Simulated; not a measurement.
## Sn₇Ir₃ — ¹⁹³Ir nuclear quadrupole resonance

Cell: an entry of the Crystallography Open Database (COD), atoms as given.

Space group Im-3m (No. 229); a = 9.3529 Å.

| site | Wyckoff | site symmetry | x | y | z |
| --- | --- | --- | --- | --- | --- |
| Sn1 | 12d | -4m.2 | 0.2500 | 0.0000 | 0.5000 |
| Sn7 | 16f | .3m | 0.1650 | 0.1650 | 0.1650 |
| Ir | 12e | 4m.m | 0.3428 | 0.0000 | 0.0000 |

One atom of each set is listed; the run and its k-mesh use a cell of 20 atoms with edges of 8.10, 8.10, 8.10 Å.

Computed with an electronic-structure code: DFT, PBE, plane waves and PAW, scalar-relativistic, 420 eV cutoff, Γ-centred 5×5×5 k-points, Fermi–Dirac smearing 0.05 eV.

¹⁹³Ir: I = 3/2, Q = 751.0 mb (year-2017 value). Static lattice, zero field.

Question: At which frequencies do the ¹⁹³Ir NQR lines lie?

Answer: For I = 3/2 there is one line, ν = (|C_Q|/2)(1 + η²/3)^½.

| site | atoms | V_zz (10²¹ V/m²) | C_Q (MHz) | η | line frequencies (MHz) |
| --- | --- | --- | --- | --- | --- |
| Ir | 6 | -0.70 | -12.7 | 0.00 | 6.35 |

Question: And for 191Ir (I = 3/2, Q = 816.0 mb) on Ir?

Answer: C_Q scales with Q to -13.8 MHz, with lines at 6.90 MHz.

An axis of threefold or higher order runs through Ir, so V_zz lies along it and η is zero.

At this cell the PBE pressure is 7 GPa, so with PBE the cell would grow if it were relaxed. With no gap above 0.1 eV, as in a metal, the gradients can converge slowly in k. Spin–orbit coupling is left out, which by the program's warning shifts gradients at and beside heavy atoms such as Ir by some per cent, and by up to a factor of two.

Hardware: 1 thread of Intel Xeon Platinum 8488C (Sapphire Rapids) (x86_64; 48 cores open to the job, memory cap 3.0 GiB, no GPU), a shared host with a load of 0.9 a core. Wall time 2 min, CPU time 86 s, peak memory 1.3 GiB.
